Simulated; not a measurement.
CaF2: Ca-43 NMR of the central transition

Cell: a computed structure from the Materials Project (it need not be an observed phase), atoms as given.

Space group Pnma (No. 62); a = 5.9291, b = 3.5636, c = 6.9918 Å.

```csv
site,Wyckoff,site symmetry,x,y,z
Ca,4c,.m.,0.2491,0.2500,0.8881
F5,4c,.m.,0.4786,0.2500,0.1657
F9,4c,.m.,0.6435,0.7500,0.4265
```

One atom of each set is listed.

The numbers come from a DFT calculation (r2SCAN, plane waves and PAW, scalar-relativistic, 500 eV cutoff, Γ-centred 4×6×3 k-points, Fermi–Dirac smearing 0.02 eV).

Ca-43 has I = 7/2 and Q = -40.80 mb (Pyykkö 2018); at 7.05 T its Larmor frequency is ν₀ = 20.2 MHz. Only the quadrupole interaction is simulated: positions count from each site's isotropic chemical shift, and J coupling is left out, as are shift anisotropy and dipolar coupling, which fast spinning averages.

**Question.** Simulate the second-order pattern (fast magic-angle spinning, Gaussian broadening 0.03 kHz) of site Ca (9 F at 2.29–2.72 Å).

**Answer.** The calculation gives C_Q = 1.82 MHz and η = 0.73, so ν_Q = 0.130 MHz and the centre of gravity lies at -24.3 ppm (-0.491 kHz).

```
offset (kHz)  height
      -1.195       0
      -1.154       1
      -1.114       7
      -1.073       8
      -1.033       9
      -0.992      17
      -0.952      20
      -0.912      21
      -0.871      23
      -0.831      24
      -0.790      26
      -0.750      28
      -0.710      30
      -0.669      34
      -0.629      61
      -0.588     100
      -0.548      77
      -0.507      73
      -0.467      83
      -0.427      79
      -0.386      60
      -0.346      52
      -0.305      46
      -0.265      42
      -0.225      39
      -0.184      36
      -0.144      34
      -0.103      32
      -0.063      31
      -0.022      22
       0.018       1
       0.058       0
```

Cost: the run behind this (12 atoms in its input) needed 25 s (wall time) on one thread of Intel Xeon Platinum 8375C (Ice Lake). Launch command: `dft run input.yaml --threads 1 --pin off --max-ram 2560MiB --backend cpu --events-out ev --progress --plain --runs-dir out`. The host was shared with other jobs. The program was a development build.
